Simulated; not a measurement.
## GaN: Te on an N site

All numbers are calculated (PBE, collinear spin where a state has unpaired electrons to hold, no spin-orbit coupling; PAW set soft_2, 420 eV, k-mesh 2×2×2 shifted by half a step), not measured.

The relaxed host crystal (Kohn–Sham gap 1.71 eV over the whole zone):

```
Ga N
1.0
     3.21836    0.00000    0.00000
    -1.60918    2.78718    0.00000
     0.00000    0.00000    5.24311
Ga N
2 2
Cartesian
  1.6092 0.9291 2.6170
  0.0000 1.8581 5.2386
  1.6092 0.9291 4.5923
  0.0000 1.8581 1.9707
```

Supercell of 36 atoms, rows of the matrix [[2,1,1],[-1,1,1],[-1,-2,1]] times the cell vectors; Te on an N site at (0.667, 0.333, 0.876) in fractions of the cell above. Atoms are relaxed at the host's cell; charged cells sit in a uniform background.

Task: How does the lattice relax around the defect, and where do the electrons go?

Result: Distances from the Te atom (Å), by shell of the perfect crystal:

| shell | perfect crystal | charge +1 | charge 0 |
| --- | --- | --- | --- |
| 4 Ga | 1.97 | 2.42 (2.42 to 2.44) | 2.44 (2.44 to 2.45) |
| 12 N | 3.22 | 3.29 (3.25 to 3.39) | 3.30 (3.26 to 3.37) |
| 1 Ga | 3.27 | 3.34 | 3.33 |

```json
{"charge": "+1", "moment of the cell (μB)": "0.00", "moment on Te (μB)": "0.00", "gap of the cell on the mesh (eV)": "2.63", "carriers": "none in the bands"}
{"charge": "0", "moment of the cell (μB)": "0.50", "moment on Te (μB)": "0.00", "gap of the cell on the mesh (eV)": "0.00", "carriers": "in a band of the host or near its edge"}
```

On this mesh the host's own supercell has a gap of 3.09 eV.

At charge 0 a carrier lies in a band of the host or at its edge (levels aligned by the semicore states), so it isn't shown to be bound to the defect (semilocal functionals spread carriers too far and can miss a bound one), and no level is taken from that state.

No formation energy is given, since the neutral cell holds a carrier in a band.

Caveats: semilocal functionals make gaps too small, which shifts levels too; small supercell, so energies and levels can be off by tenths of an eV; the atoms kept the symmetry of the start, so a distorted state could lie lower.

Timing: 6 of the runs behind this took 1.8 s to 1.8 min of wall time each (median 13 s), on 8 threads of Arm Neoverse V1. For example: PBE single point (36 atoms), 5.8 s; PBE cell relaxation (4 atoms), 6.7 s; PBE phonon run, 19 s; PBE relaxation (2 runs, 36 atoms), 47 s to 1.8 min each. Launch command: `dft run input.yaml --threads 8 --pin off --max-ram 16384MiB --backend cpu --events-out ev --progress --plain --runs-dir out`. The times give a sense of scale, and aren't a controlled comparison. The machines were shared with other jobs. The program was a development build.
